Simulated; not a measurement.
**SiO2: Al on a Si site**

All numbers are calculated (PBEsol, collinear spin where a state has unpaired electrons to hold, no spin-orbit coupling; PAW set soft_2, 420 eV, k-mesh 2×2×2 shifted by half a step), not measured.

The relaxed host crystal (Kohn–Sham gap 5.82 eV over the whole zone):

```cif
data_structure
_symmetry_space_group_name_H-M 'P 1'
_symmetry_Int_Tables_number 1
_cell_length_a 5.0854
_cell_length_b 5.0854
_cell_length_c 5.0854
_cell_angle_alpha 121.344
_cell_angle_beta 121.344
_cell_angle_gamma 87.688
_cell_volume 91.02
loop_
_atom_site_label
_atom_site_type_symbol
_atom_site_fract_x
_atom_site_fract_y
_atom_site_fract_z
_atom_site_occupancy
Si1 Si 0.00000 0.00000 0.00000 1
Si2 Si 0.75000 0.25000 0.50000 1
O1 O 0.37500 0.22143 0.34643 1
O2 O 0.97143 0.62500 0.84643 1
O3 O 0.77857 0.12500 0.15357 1
O4 O 0.87500 0.02857 0.65357 1
```

Supercell of 24 atoms, rows of the matrix [[1,1,2],[-1,1,0],[-1,-1,0]] times the cell vectors; Al on a Si site at (0.000, 0.000, 0.000) in fractions of the cell above. Atoms are relaxed at the host's cell; charged cells sit in a uniform background. The cell loses 1 of its 8 Si, so this is a heavily doped crystal.

The defect was relaxed in the charges 0, -1. Distances from the Al atom (Å), by shell of the perfect crystal:

| shell | perfect crystal | state A | state B |
| --- | --- | --- | --- |
| 4 O | 1.62 | 1.73 | 1.74 |
| 4 Si | 3.09 | 3.12 | 3.09 |

| state | moment of the cell (μB) | moment on Al (μB) | gap of the cell on the mesh (eV) | carriers |
| --- | --- | --- | --- | --- |
| A | 1.00 | 0.00 | 0.03 | in a band of the host or near its edge |
| B | 0.00 | 0.00 | 6.39 | none in the bands |

On this mesh the host's own supercell has a gap of 6.78 eV.

**Question.** Which state has which charge?

**Answer.** A has charge 0; B has charge -1.

**Question.** What do these numbers say about the valence and the carriers?

**Answer.** At charge 0 a carrier lies in a band of the host or at its edge (levels aligned by the semicore states), so it isn't shown to be bound to the defect (semilocal functionals spread carriers too far and can miss a bound one), and no level is taken from that state.

No formation energy is given for the neutral state, since the neutral cell holds a carrier in a band.

No transition between neighbouring charges can be given. Lowest charge for a Fermi level at mid gap: -1, at the conduction band bottom: -1 (among the charges 0, -1). With the Fermi level at the valence band top the state -1 costs 3.62 eV, and 0.71 eV with the Fermi level at mid gap, which lies 2.91 eV above the valence band top; atoms are taken from and to the elements' standard states.

Caveats: semilocal functionals make gaps too small, which shifts levels too; small supercell, so energies and levels can be off by tenths of an eV; the atoms kept the symmetry of the start, so a distorted state could lie lower; the program doubts the potential alignment, as is usual in cells this small.

Timing: 6 of the runs behind this took 0.94 to 25 s of wall time each (median 4.8 s), on 8 threads of Arm Neoverse V2. For example: PBEsol single point (24 atoms), 0.94 s; PBEsol cell relaxation (6 atoms), 6 s; PBEsol relaxation (2 runs, 24 atoms), 3.7 to 12 s each; PBEsol phonon run, 25 s. Launch command: `dft run input.yaml --threads 8 --pin off --max-ram 16384MiB --backend cpu --events-out ev --progress --plain --runs-dir out`. This isn't a like-for-like benchmark. The machines were shared, so the times are rough. The program was a development build.
